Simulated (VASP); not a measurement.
# FeSi2 (Linzhiite) (P4/mmm) in VASP: a series of runs

Runs on FeSi2 (Linzhiite). Level: r2SCAN. Tasks: single point.

All numbers are computed with VASP 6.6.1; they aren't measurements. Logs are shortened: lines on timing, memory, paths and dates and some standing lists are left out, and cuts for length are marked.

### 1 Starting point

The structure is tetragonal, space group P4/mmm (No. 123). The conventional cell has a = 2.684 Å, b = 2.684 Å, c = 5.128 Å, α = 90.00°, β = 90.00°, γ = 90.00°. Around Fe (site symmetry 4/mmm) lie 8 Si at 2.35 Å and 4 Fe at 2.68 Å. Around Si (site symmetry 4mm) lie 4 Fe at 2.35 Å and 5 Si at 2.36 to 2.68 Å.

### 2 Single point, r2SCAN, collinear spin, ferromagnetic start

INCAR

```
SYSTEM = FeSi2
PREC = Accurate
ENCUT = 450
EDIFF = 1E-6
ISMEAR = 1
SIGMA = 0.4
LREAL = .False.
LASPH = .True.
NELM = 100
ALGO = Normal
ISIF = 2
LWAVE = .False.
LCHARG = .False.
ISPIN = 2
MAGMOM = 3 0 0
LORBIT = 11
LMAXMIX = 4
METAGGA = R2SCAN
LMIXTAU = .True.
ADDGRID = .False.
```

KPOINTS

```
regular mesh
0
Gamma
  9 9 5
  0 0 0
```

POSCAR

```
FeSi2
1.0
    2.6840000000      0.0000000000      0.0000000000
    0.0000000000      2.6840000000      0.0000000000
    0.0000000000      0.0000000000      5.1280000000
Fe Si
1 2
Direct
    0.0000000000      0.0000000000      0.0000000000
    0.5000000000      0.5000000000      0.7300000000
    0.5000000000      0.5000000000      0.2700000000
```

Potentials or basis: VASP PAW PBE potentials, release 64 (Fe, Si).

Launch:

```
$ cat potpaw_PBE.64/Fe/POTCAR potpaw_PBE.64/Si/POTCAR > POTCAR
$ mpirun -np 1 vasp_std > vasp.out
```

OUTCAR:

```text
SYSTEM = FeSi2
   PREC = Accurate
   ENCUT = 450
   EDIFF = 1E-6
   ISMEAR = 1
   LREAL = .False.
   LASPH = .True.
   NELM = 100
   ISIF = 2
   ISPIN = 2
   LORBIT = 11
   METAGGA = R2SCAN

 Found     45 irreducible k-points:

 Following reciprocal coordinates:
            Coordinates               Weight
  0.000000  0.000000  0.000000      1.000000
  0.111111  0.000000  0.000000      4.000000
  0.222222  0.000000  0.000000      4.000000
  0.333333  0.000000  0.000000      4.000000
  0.444444  0.000000  0.000000      4.000000
  0.111111  0.111111  0.000000      4.000000
   k-points           NKPTS =     45   k-points in BZ     NKDIM =     45   number of bands    NBANDS=     14
   number of dos      NEDOS =    301   number of ions     NIONS =      3
   total plane-waves  NPLWV =  14400
   dimension x,y,z NGX =    20 NGY =   20 NGZ =   36
   dimension x,y,z NGXF=    40 NGYF=   40 NGZF=   72
   ions per type =               1   2
   NGX,Y,Z   is equivalent  to a cutoff of  12.39, 12.39, 11.67 a.u.
   NGXF,Y,Z  is equivalent  to a cutoff of  24.78, 24.78, 23.34 a.u.
 SYSTEM =  FeSi2
   PREC   = accura    normal or accurate (medium, high low for compatibility)
   ISTART =      0    job   : 0-new  1-cont  2-samecut
   ICHARG =      2    charge: 1-file 2-atom 10-const
   ISPIN  =      2    spin polarized calculation?
   LNONCOLLINEAR =      F non collinear calculations
   LSORBIT =      F    spin-orbit coupling
   LASPH  =      T    aspherical Exc in radial PAW
   ENCUT  =  450.0 eV  33.07 Ry    5.75 a.u.   4.64  4.64  8.87*2*pi/ulx,y,z
   NELM   =    100;   NELMIN=  2; NELMDL= -5     # of ELM steps
   EDIFF  = 0.1E-05   stopping-criterion for ELM
[... 8 lines left out ...]
   TEBEG  =    0.0;   TEEND  =   0.0 temperature during run
   PSTRESS=    0.0 pullay stress
   NELECT =      16.0000    total number of electrons
   NUPDOWN=      -1.0000    fix difference up-down
   EMIN   =  10.00;   EMAX   =-10.00  energy-range for DOS
   EFERMI =   0.00;   METHOD = LEGACY
   ISMEAR =     1;   SIGMA  =   0.40  broadening in eV -4-tet -1-fermi 0-gaus
   EFERMI_NEDOS =   21; number of points for ismear=-14 and -15
   IALGO  =     38    algorithm
   IMIX   =      4    mixing-type and parameters
     AMIX     =   0.40;   BMIX     =  1.00
     AMIX_MAG =   1.60;   BMIX_MAG =  1.00
  volume/ion in A,a.u.               =      12.31        83.10
  Fermi-wavevector in a.u.,A,eV,Ry     =   1.238636  2.340683 20.874330  1.534220
  Thomas-Fermi vector in A             =   2.373153
   LORBIT       =     11    0 simple, 1 ext, 2 COOP (PROOUT), +10 PAW based schemes
   METAGGA = R2SCAN    functional components
   LHFCALC =     F    Hartree Fock is set to
   AEXX    =    0.0000 exact exchange contribution
   IVDW    =     0    specifies the selected vdW correction
   LEPSILON=     F    determine dielectric tensor
   LRPA    =     F    only Hartree local field effects (RPA)
 spin polarized calculation
 Methfessel and Paxton  Order N= 1 SIGMA  =   0.40
  energy-cutoff  :      450.00
  volume of cell :       36.94
 maximum number of plane-waves:       821
 NGX is ok and might be reduce to    20
[... 19 lines left out ...]

 spin component 1

 k-point     1 :       0.0000    0.0000    0.0000
  band No.  band energies     occupation
      1      -4.7193      1.00000
      2       0.3105      1.00000
      3       1.5725      1.00000
      4       6.1983      1.00000
      5       8.2034      1.00000
      6       8.3133      1.00000
      7       8.3133      1.00000
      8       9.0817      1.00208
      9      14.8781     -0.00000
     10      14.8781     -0.00000
     11      16.9058     -0.00000
     12      17.5027     -0.00000
     13      18.2777      0.00000
     14      18.5328      0.00000
[... 71 lines left out ...]
      1      -4.1918      1.00000
      2       0.6841      1.00000
      3       2.0676      1.00000
      4       6.1940      1.00000
      5       7.8758      1.00000
      6       8.1343      1.00000
      7       8.4195      1.00000
      8       8.6415      1.00001
      9      12.5833     -0.00000
     10      13.5475     -0.00000
     11      16.4187     -0.00000
     12      17.5133     -0.00000
     13      18.5947      0.00000
     14      19.5099      0.00000

 [... further k-points ...]

 spin component 2

 k-point     1 :       0.0000    0.0000    0.0000
  band No.  band energies     occupation
      1      -4.7414      1.00000
      2       0.2759      1.00000
      3       1.5857      1.00000
      4       6.6126      1.00000
      5       8.4178      1.00000
      6       8.4360      1.00000
      7       8.4360      1.00000
      8       9.1456      1.00392
      9      14.8590     -0.00000
     10      14.8590     -0.00000
     11      16.8949     -0.00000
     12      17.6186     -0.00000
     13      18.3199      0.00000
     14      18.5168      0.00000
[... 71 lines left out ...]
      1      -4.2132      1.00000
      2       0.6520      1.00000
      3       2.0804      1.00000
      4       6.5645      1.00000
      5       7.9834      1.00000
      6       8.3086      1.00000
      7       8.5365      1.00000
      8       8.7240      1.00002
      9      12.6879     -0.00000
     10      13.5741     -0.00000
     11      16.4353     -0.00000
     12      17.5066     -0.00000
     13      18.5938      0.00000
     14      19.5187      0.00000

 [... further k-points ...]
[... 5 lines left out ...]
  --------------------------------------------------------------------------------------
  -------------------------------------------------------------------------------------
  Total       -0.0739031     -0.0739031     -0.5385537      0.0000000      0.0000000     -0.0000000
  in kB       -3.2052386     -3.2052386    -23.3575119      0.0000000      0.0000000     -0.0000000
  external PRESSURE =      -9.9226630 kB  Pullay stress =       0.0000000 kB

 VOLUME and BASIS-vectors are now :
 -----------------------------------------------------------------------------
  energy-cutoff  :      450.00
  volume of cell :       36.94
      direct lattice vectors                 reciprocal lattice vectors
     2.684000000  0.000000000  0.000000000     0.372578241  0.000000000  0.000000000
     0.000000000  2.684000000  0.000000000     0.000000000  0.372578241  0.000000000
     0.000000000  0.000000000  5.128000000     0.000000000  0.000000000  0.195007800

 POSITION                                       TOTAL-FORCE (eV/Angst)
 -----------------------------------------------------------------------------------
      0.00000      0.00000      0.00000         0.000000     -0.000000      0.000000
      1.34200      1.34200      3.74344         0.000000     -0.000000     -0.189453
      1.34200      1.34200      1.38456        -0.000000      0.000000      0.189453
 -----------------------------------------------------------------------------------
    total drift:                               -0.000000     -0.000000      0.000000

  FREE ENERGIE OF THE ION-ELECTRON SYSTEM (eV)
  ---------------------------------------------------
  free  energy   TOTEN  =       -32.5578318006 eV

  energy  without entropy=      -32.5629161437  energy(sigma->0) =      -32.55952658

 total charge

# of ion       s       p       d       tot
------------------------------------------
    1        0.473   0.732   6.684   7.889
    2        0.723   0.908   0.000   1.631
    3        0.723   0.908   0.000   1.631
--------------------------------------------------
tot          1.918   2.549   6.684  11.151

 magnetization (x)

# of ion       s       p       d       tot
------------------------------------------
    1       -0.001  -0.006   0.178   0.171
    2       -0.001  -0.004   0.000  -0.005
    3       -0.001  -0.004   0.000  -0.005
--------------------------------------------------
tot         -0.004  -0.014   0.178   0.161
```

OSZICAR:

```text
N       E                     dE             d eps       ncg     rms          rms(c)
DAV:   1     0.472889432650E+02    0.47289E+02   -0.65223E+03  2544   0.103E+03
DAV:   2    -0.314062044092E+02   -0.78695E+02   -0.71041E+02  2610   0.213E+02
DAV:   3    -0.348237608989E+02   -0.34176E+01   -0.33167E+01  3438   0.501E+01
DAV:   4    -0.348918161924E+02   -0.68055E-01   -0.67982E-01  2880   0.665E+00
DAV:   5    -0.348936164140E+02   -0.18002E-02   -0.17999E-02  3436   0.115E+00    0.190E+01
DAV:   6    -0.365275080471E+02   -0.16339E+01   -0.26578E+01  3164   0.108E+02    0.193E+01
DAV:   7    -0.322851572497E+02    0.42424E+01   -0.12306E+01  3286   0.870E+01    0.625E+00
DAV:   8    -0.325030301809E+02   -0.21787E+00   -0.87624E-01  3364   0.822E+00    0.429E+00
DAV:   9    -0.325425927390E+02   -0.39563E-01   -0.17327E-01  3224   0.799E+00    0.189E+00
DAV:  10    -0.325555081710E+02   -0.12915E-01   -0.69341E-02  3504   0.491E+00    0.962E-01
DAV:  11    -0.325577962636E+02   -0.22881E-02   -0.94499E-03  3420   0.151E+00    0.326E-01
DAV:  12    -0.325577475825E+02    0.48681E-04   -0.11174E-03  3752   0.475E-01    0.103E-01
DAV:  13    -0.325578034203E+02   -0.55838E-04   -0.15551E-04  2986   0.162E-01    0.678E-02
DAV:  14    -0.325578245587E+02   -0.21138E-04   -0.38839E-05  3902   0.119E-01    0.273E-02
DAV:  15    -0.325578304668E+02   -0.59081E-05   -0.90987E-06  3680   0.426E-02    0.104E-02
DAV:  16    -0.325578315086E+02   -0.10418E-05   -0.17241E-06  2134   0.174E-02    0.481E-03
DAV:  17    -0.325578318006E+02   -0.29195E-06   -0.53817E-07  1548   0.818E-03
   1 F= -.32557832E+02 E0= -.32559527E+02  d E =0.508434E-02  mag=     0.1453
```

Run time: 1.7 min. Hardware: 1 thread of AMD EPYC 9R45 (Zen 5), shared host; peak memory 0.14 GiB.

These settings aren't checked as converged: the numbers below hold their error.

What came out:

- Free energy: -32.5578 eV
- Pressure: -1.0 GPa
- Largest force: 0.189 eV/Å
- Band gap on the k mesh: none (metal or under the smearing width)
- Net moment: 0.14 μB per cell
- Site moments: Fe +0.17; Si -0.01 μB
- Valence electrons inside the program's atomic spheres: Fe 7.89; Si 1.63

Caveat: the PAW data sets were made with another functional, which shifts forces and pressure a little.

### 3 Single point, r2SCAN, collinear spin, ferromagnetic start

Edit INCAR of step 2 so:

```diff
@@ -5,3 +5,3 @@
 ISMEAR = 1
-SIGMA = 0.4
+SIGMA = 0.2
 LREAL = .False.
```

KPOINTS is that of step 2.

POSCAR is that of step 2.

Potentials or basis: VASP PAW PBE potentials, release 64 (Fe, Si).

Launch:

```
$ cat potpaw_PBE.64/Fe/POTCAR potpaw_PBE.64/Si/POTCAR > POTCAR
$ mpirun -np 1 vasp_std > vasp.out
```

It took 98 s on 1 thread of AMD EPYC 9R45 (Zen 5), shared host; peak memory 0.14 GiB.

The run converged, but some of its settings lie outside the range that counts as converged, so its numbers aren't taken as properties of the crystal.

Results:

| Property | Result |
| --- | --- |
| Free energy | -32.5604 eV |
| Pressure | -1.1 GPa |
| Largest force | 0.217 eV/Å |
| Band gap on the k mesh | none (metal or under the smearing width) |
| Net moment | 0.12 μB per cell |
| Site moments | Fe +0.14; Si -0.00 μB |
| Valence electrons inside the program's atomic spheres | Fe 7.89; Si 1.63 |

Caveat: the PAW data sets were made with another functional, which shifts forces and pressure a little.

### 4 Single point, r2SCAN, collinear spin, ferromagnetic start

Edit INCAR of step 3 so:

```diff
@@ -5,3 +5,3 @@
 ISMEAR = 1
-SIGMA = 0.2
+SIGMA = 0.1
 LREAL = .False.
```

KPOINTS is that of step 3.

POSCAR is that of step 3.

Launch:

```
$ cat potpaw_PBE.64/Fe/POTCAR potpaw_PBE.64/Si/POTCAR > POTCAR
$ mpirun -np 1 vasp_std > vasp.out
```

Wall time 1.7 min (1 thread of AMD EPYC 9R45 (Zen 5), shared host); peak memory 0.14 GiB.

The run converged, but some of its settings lie outside the range that counts as converged, so its numbers aren't taken as properties of the crystal.

Results:

| Item | Value |
| --- | --- |
| Free energy | -32.5602 eV |
| Pressure | -1.1 GPa |
| Largest force | 0.228 eV/Å |
| Band gap on the k mesh | none (metal or under the smearing width) |
| Net moment | 0.10 μB per cell |
| Site moments | Fe +0.12; Si -0.00 μB |
| Valence electrons inside the program's atomic spheres | Fe 7.89; Si 1.63 |

Caveat: the PAW data sets were made with another functional, which shifts forces and pressure a little.

[end of part 1 of 2]
